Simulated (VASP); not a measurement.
HfTe2, 3 atoms in the cell. Symmetry: P-3m1, No. 164, trigonal system. The conventional cell has a = 3.889 Å, b = 3.889 Å, c = 6.569 Å, α = 90.00°, β = 90.00°, γ = 120.00°. Around Hf (site symmetry -3m) lie 6 Te at 2.87 Å. Around Te (site symmetry 3m) lie 3 Hf at 2.87 Å. The cell is a database's computed one.

| Item | Value |
| --- | --- |
| Program | VASP 6.6.1 |
| Task | relaxation of cell and atoms |
| Functional | PBEsol |
| Potentials or basis | VASP PAW PBE potentials, release 64 (Hf_pv, Te) |
| Cutoff | 600 eV |
| k mesh | 12 × 12 × 6 |
| Occupations | gaussian, width 0.1 eV |
| Spin | no spin polarisation |
| Dipole correction | no |
| Further INCAR settings | ALGO = Fast; EDIFF = 1e-07; IBRION = 2; EDIFFG = -0.005; NSW = 70; ISIF = 3 |

Potentials or basis: VASP PAW PBE potentials, release 64 (Hf_pv, Te).

Launch:

```bash
$ cat potpaw_PBE.64/Hf_pv/POTCAR potpaw_PBE.64/Te/POTCAR > POTCAR
$ mpirun -np 1 vasp_std > vasp.out
```

Hardware: 1 thread of AMD EPYC 9R45 96-Core Processor (Zen 5), on a shared host.

Problem. Estimate the wall time of this run.

Solution. Run time: 8.2 min on 1 thread of AMD EPYC 9R45 96-Core Processor (Zen 5), with other jobs on the host, peak memory 0.34 GiB. Counts: scf iterations 80, k points 100, ion steps 8.
